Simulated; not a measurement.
**Mg on an In site in EuInPt4**

All numbers are calculated (r2SCAN, collinear spin, no spin-orbit coupling; PAW set soft_2, 500 eV, k-mesh 3×3×3), not measured.

The relaxed host crystal (no gap at this level of theory):

```
Eu In Pt
1.0
     0.00000    3.82001    3.82001
     3.82001    0.00000    3.82001
     3.82001    3.82001    0.00000
Eu In Pt
1 1 4
Direct
  0.50000 0.50000 0.50000
  0.75000 0.75000 0.75000
  0.12443 0.62670 0.12443
  0.62670 0.12443 0.12443
  0.12443 0.12443 0.62670
  0.12443 0.12443 0.12443
```

Supercell of 24 atoms, rows of the matrix [[-1,1,1],[-1,1,-1],[-1,-1,1]] times the cell vectors; Mg on an In site at (0.750, 0.750, 0.750) in fractions of the cell above. Atoms are relaxed at the host's cell. The cell loses 1 of its 4 In, so this is a heavily doped crystal.

Task: How does the lattice relax around the defect?

Result: Distances from the Mg atom (Å), by shell of the perfect crystal:

```csv
shell,perfect crystal,"relaxed, charge 0"
12 Pt,3.17,3.14
4 Eu,3.31,3.32
```

| charge | moment of the cell (μB) | moment on Mg (μB) | gap of the cell on the mesh (eV) |
| --- | --- | --- | --- |
| 0 | 26.38 | 0.02 | 0.00 |

Formation energy of the neutral defect: -0.46 eV, taking atoms from and to the elements' standard states (no corrections for gases), so it belongs to those chemical potentials alone.

A negative value doesn't mean that the atoms enter by themselves: with the elements as reservoirs, compounds of them would form first.

Caveats: 4f shell without a U, which puts 4f levels too near the Fermi level; open f or d shells may hold a state above the lowest; small supercell, so energies and levels can be off by tenths of an eV; the atoms kept the symmetry of the start, so a distorted state could lie lower.

Wall times, where recorded: r2SCAN cell relaxation (6 atoms), 1.8 min; r2SCAN single point (24 atoms), 2.2 min; r2SCAN relaxation (24 atoms), 3.5 min. They ran on 8 threads of Arm Neoverse V2. Launch command: `dft run input.yaml --threads 8 --pin off --max-ram 14336MiB --backend cpu --events-out ev --progress --plain --runs-dir out`. The times give a sense of scale, and aren't a controlled comparison. The machines were shared, so the times are rough. The program was a development build.
